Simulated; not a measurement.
MgTe: convergence with n extra bands

Crystal: MgTe.

```
CELL_PARAMETERS angstrom
0.00000 3.23200 3.23200
3.23200 0.00000 3.23200
3.23200 3.23200 0.00000
ATOMIC_POSITIONS crystal
Te 0.25309 0.24943 0.24713
Mg 0.99533 0.00602 0.00123
```

The cell comes from a database or a generator and needn't be the stable form of this composition.

The cell isn't the ideal one: atoms moved at random, drawn with an rms of 0.02 Å.

```yaml
Program: an electronic-structure code
Task: convergence study
Functional: LDA
Potentials_or_basis: all-electron LAPW, scalar-relativistic
Cutoff: 205 eV (chosen from the basis error)
Basis_error_allowed: 0.001 eV/atom
k_mesh: 4 × 4 × 4
Occupations: fermi-dirac, width 0.05 eV
Spin: no spin polarisation
```

These are the settings of the first run; the series varies n extra bands, with any setting tied to it.

Hardware: 1 thread of Arm Neoverse V1 (shared host).

| n extra bands | energy less the tightest run, at zero smearing (meV/atom) | SCF cycles | CPU time (s) | peak memory (GiB) |
| --- | --- | --- | --- | --- |
| 1 | 0.01 | 7 | 11 | 0.26 |
| 2 | 0.01 | 7 | 12 | 0.26 |
| 4 | 0.01 | 7 | 13 | 0.27 |
| 8 | 0.00 | 7 | 15 | 0.27 |
| 16 | 0.00 | 7 | 18 | 0.28 |
| 32 | 0.00 | 7 | 27 | 0.31 |

Against the tightest run, the energy stays within 1 meV/atom from 1 on. The tightest run that finished is the yardstick and may itself not be fully converged.

Caveat, for the tightest run too: the k mesh is coarse (spacing up to 0.42 Å⁻¹), so the values aren't converged.
